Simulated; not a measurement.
TiSe:

```
Se Ti
1.0
     4.17836    0.00000    0.00000
     0.00000    4.17836    0.00000
     0.00000    0.00000    5.98442
Se Ti
2 2
Direct
  0.00000 0.50000 0.76056
  0.50000 0.00000 0.23944
  0.00000 0.00000 0.00000
  0.50000 0.50000 0.00000
```

The cell comes from a database or a generator and needn't be the stable form of this composition.

Below is the output of the program for this cell. Logs are shortened: lines on timing, memory, paths and dates and some standing lists are left out, and cuts for length are marked.

```text
Warning: RAYON_NUM_THREADS=2 ignored (pool sized by the plan → 2); use --threads N
The last accepted step is kept in <dir> (removed where the run ends without a failure and the disk answers)
LAPW: plane waves up to 8.394 Å⁻¹, error target 2.0e-3 eV per atom; small_component_spin mean_spin; Ti in spheres of 1.225 Å, 12 of its electrons in bands, Dirac shells []; Se in spheres of 1.233 Å, 24 of its electrons in bands, Dirac shells [] (how accurate: hamiltonian.pseudopotentials.lapw.basis_error, Limitations)
Engine: dft, aarch64-unknown-linux-gnu
Pseudopotentials: kind: all_electron
Pseudopotential: Se, LAPW, valence charge 24, lapw/all_electron/scalar/gaussian/Se, Koelling and Harmon's equation, gaussian nucleus
Pseudopotential: Ti, LAPW, valence charge 12, lapw/all_electron/scalar/gaussian/Ti, Koelling and Harmon's equation, gaussian nucleus
Functional definition: PBEsol
  exchange = pbesol_x
  correlation = pbesol_c
Crystal: 4 atoms, lattice volume = 104.480 Å³
Basis set: ecut = 268.46578878444984 eV, 1055 PW (Γ), exchange–correlation at level 2
Bands: 44, of which v1, the nominal top of the filled ones, is band 36 counted from 1 (35 counted from 0)
Symmetry: 16 space group operations
Space group: P4/nmm (ITA 129), of the structure as read, at distance tolerance 4.7e-5 Å
k-points: 30 of 245
Non-local potential: Se, projectors of the file, none
Non-local potential: Ti, projectors of the file, none
Initial density: superposition of atomic densities (chi_scale 0.1, normalization cell, long waves kept (reshape's long-wave potential 0.10 eV rms))
Initial wavefunctions: plane waves of lowest kinetic energy (no species holds an atomic orbital)
Functional: x = pbesol(κ = 0.804, μ = 0.12345679012345678), c = pbesol(β = 0.046)
iter 1 solved again at ethr=4.90e-3 eV; its pass at ethr=1.00e-1 eV (dr2=3.53e0 eV) is discarded
SCF iter   1: F=—  HF=-178581.079898 eV  |F-HF|=—  |Δ(HF+E_count)|=         —  Δρ=3.08e-2  dr2=3.54e0  ethr=4.90e-3  ⟨swp⟩=2.0  Hψ=8849  notcnv=0
preconditioner: auto → LDOS  [metal: Δε(μ)=0.059 eV  Ē_g=6.861 eV  σ=0.050 eV  W_gap=0.27  n_scr=28 (ndim 8)  ℏωp=16.2 eV  f_vac=0.191  D(μ)=4.05/eV (n_scr^D=36)  β→1.0]
[... 92 lines left out ...]
SCF iter   2: F=-178580.095513 eV  HF=-178580.095513 eV  |F-HF|=4.71e-8  |Δ(HF+E_count)|=   6.86e-7  Δρ=1.86e-6  dr2=4.32e-9  ethr=3.40e-11  ⟨swp⟩=3.0  Hψ=4282  notcnv=0
SCF 8 converged in 2 iterations: F = -178580.095513 eV  dr2 = 4.32e-9
relax step   8: F+E_penalty+E_count = -178580.09551261 eV  Δ(F+E_penalty+E_count) = -6.082e-4 eV  max|allowed force component| = 2.055e-4 eV/Å  Δτ_max = 0.0000 Å  P = -0.007 GPa  Ω = 90.767 Å³  stress off target by 1.79e-2 GPa  SCF on the basis re-selected at this cell (its energy is not comparable with the rows above)  (2 SCF iters)
basis re-selected at this cell: Δ(F+E_penalty+E_count) = -6.082e-4 eV, ΔP = -0.001 GPa vs the last step (what re-selecting the basis moved, after the strain that the cell walked since its last selection, with what the two solves' SCF thresholds leave and, on support functions, any second-order correction that the steps lacked; it is no measure of the basis error at this ecutwfc). The dense FFT grid was sized anew with the basis: this SCF ran on 24×24×30 points, the steps before it on 24×24×32, so part of this shift can come from that change (see relax.cell in the input reference). This SCF's stress stands 1.79e-2 GPa from its target on what of the cell is left free (relax.cell.stress_tol is 5.00e-2 GPa) and its largest allowed force component is 2.05e-4 eV/Å (relax.f_tol is 5.00e-3 eV/Å): within both
SCF converged after 2 iterations
Free energy (F): -178580.095513 eV
Harris-Foulkes:  -178580.095513 eV  (|F-HF|=4.71e-8)
Internal energy: -178580.067549 eV  (E = F + TS)
E sigma→0 (E₀):  -178580.081531 eV
Entropy (-TS):   -0.027963 eV (-6.991 meV/atom)
Fermi energy:    10.080838 eV
--- Per-component energies (eV) ---
  E_band       = -3573.508931
  E_kinetic    = 182140.615458
  E_xc         = -6946.010820
  E_electrostatic = -353774.672187  (all electrons and nuclei)
  E_smearing   = -0.027963  (= −TS)
  E_closure    = 0.000000  (closes the sum)
  E_atoms      = -178554.643796  (free atoms, spherical and without spin; not in F)
  Σ components = -178580.095513   (vs F -178580.095513, Δ=0.00e0)
  Basis errors (estimates in eV, not in F): energy 1.0e-3 per atom: plane waves 9.4e-4 (5.7e-4 summed), levels above the bands 4.3e-26, relativity 3.0e-8, radial functions 6.4e-5, core shells 9.3e-6; eigenvalues (radial functions only) 6.1e-7; not estimated: angular momenta, meshes, grids; target (lapw.basis_error) 2.0e-3; muffin-tin radii Ti 1.169 Å, Se 1.176 Å
--- Forces (eV/Å), atoms counted from 1 ---
  atom   1  Se     0.00000000     0.00000000    -0.00020549
  atom   2  Se     0.00000000     0.00000000     0.00020549
  atom   3  Ti     0.00000000     0.00000000     0.00000000
  atom   4  Ti     0.00000000     0.00000000    -0.00000000
  max |Σ_I F_I| component: 0.00e0 eV/Å
--- Stress (GPa, compression-positive) ---
       -0.001869       0.000000       0.000000
        0.000000      -0.001869       0.000000
        0.000000       0.000000      -0.017858
  P = ⅓ Tr σ = -0.0072 GPa (-0.072 kbar)
--- Relaxed structure (7 steps of the walk, 7 accepted, 1 SCFs on fresh bases) ---
  F+E_penalty+E_count = -178580.09551261 eV   max|allowed force component| = 2.055e-4 eV/Å   (the final SCF, on the basis selected at the relaxed cell)
  cell:  # Å, volume = 90.7675 Å³
    - [4.126214240115611, 1.3695323547873604e-33, 0.0]
    - [1.7112480300559417e-33, 4.126214240115611, 0.0]
    - [0.0, 0.0, 5.3312220330171805]
  atoms:
    - { symbol: Se, position: [-3.601015348981808e-37, 0.5, 0.7340147841298684] }
    - { symbol: Se, position: [0.5, 5.401523023472712e-37, 0.2659852158701317] }
    - { symbol: Ti, position: [-3.96111688387991e-36, 5.401523023472604e-37, -1.2872953294827161e-34] }
    - { symbol: Ti, position: [0.5, 0.5, 0.0] }
```

Question: Write the input and the command behind it.

Answer: Relaxation of cell and atoms with PBEsol, no spin polarisation. The files as run (others can give the same):

input.yaml
```yaml
crystal:
  lattice:
    - [4.178357, 0.0, 0.0]
    - [0.0, 4.178357, 0.0]
    - [0.0, 0.0, 5.984423]
  atoms:
    - { symbol: Se, position: [0.0, 0.5, 0.760556] }
    - { symbol: Se, position: [0.5, 0.0, 0.239444] }
    - { symbol: Ti, position: [0.0, 0.0, 0.0] }
    - { symbol: Ti, position: [0.5, 0.5, 0.0] }
kpoints:
  mp_grid: { grid: [7, 7, 5] }
scf:
  occupations: { method: fermi_dirac, width: 0.05 }
hamiltonian:
  xc: pbesol
  pseudopotentials: { kind: all_electron, lapw: { basis_error: 0.002 } }
output:
  forces: true
  stress: true
relax:
  f_tol: 0.005
  max_steps: 60
  cell: {}
```

Potentials or basis: all-electron LAPW, scalar-relativistic.
Command:
```bash
$ dft run input.yaml --threads 2 --pin off --max-ram 8192MiB --backend cpu --events-out ev --progress --plain --runs-dir out
```

Caveat: this functional lacks dispersion, which binds the layers, so the pressure and a relaxed spacing across them are unreliable.

The PBEsol cell relaxation behind this (4 atoms in its input) took 67 s of wall time on 2 threads of Arm Neoverse V2, with a peak memory of 0.49 GiB. The host was shared, and the program was a development build.
